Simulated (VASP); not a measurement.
Crystal: SrSi3Au.

```
CELL_PARAMETERS angstrom
-2.21381 2.21381 4.95485
2.21381 -2.21381 4.95485
2.21381 2.21381 -4.95485
ATOMIC_POSITIONS crystal
Au 0.63324 0.63324 0.00000
Sr 0.99907 0.99907 0.00000
Si 0.75583 0.25583 0.50000
Si 0.25583 0.75583 0.50000
Si 0.37854 0.37854 0.00000
```

The cell is a database's computed one.

* Program: VASP 6.6.1
* Task: relaxation of cell and atoms
* Functional: BEEF-vdW
* Potentials or basis: VASP PAW PBE potentials, release 64 (Au, Sr_sv, Si)
* Cutoff: 600 eV
* k mesh: 9 × 9 × 9
* Occupations: fermi-dirac, width 0.05 eV
* Spin: no spin polarisation

At the start: pressure 1.7 GPa; volume 19.43 Å³/atom.

**Question.** How do energy, volume and symmetry change on relaxing?

**Answer.** Over 9 steps the energy falls by 3.7 meV/atom and the volume is 19.80 Å³/atom (+1.9 %); space group I4mm (No. 107, to 0.05 Å).

Step by step:
```csv
step,energy change (eV),largest force (eV/Å),pressure (GPa),volume (Å³)
1,0.0000,0.1922,1.74,97.13
2,-0.0131,0.0696,-0.76,100.12
3,-0.0145,0.0939,-0.19,99.40
4,-0.0165,0.0876,-0.10,99.25
5,-0.0174,0.0807,0.02,99.09
6,-0.0180,0.0414,-0.02,99.10
7,-0.0183,0.0150,-0.06,99.12
8,-0.0183,0.0045,0.07,98.96
9,-0.0183,0.0063,0.04,98.99
```

Final structure:
```
Au Sr Si
1.0
    -2.21655    2.21655    5.03709
     2.21655   -2.21655    5.03709
     2.21655    2.21655   -5.03709
Au Sr Si
1 1 3
Direct
  0.63005 0.63005 0.00000
  0.00002 0.00002 0.00000
  0.75736 0.25736 0.50000
  0.25736 0.75736 0.50000
  0.37771 0.37771 0.00000
```

Caveat: the PAW data sets were made with another functional, which shifts forces and pressure a little.

Timing: the BEEF-vdW cell relaxation behind this (5 atoms in its input) took 21 min of wall time on one MPI rank of Intel Xeon 6975P-C (Granite Rapids). Launch command: `mpirun -np 1 vasp_std > vasp.out`. The host was shared with other jobs.
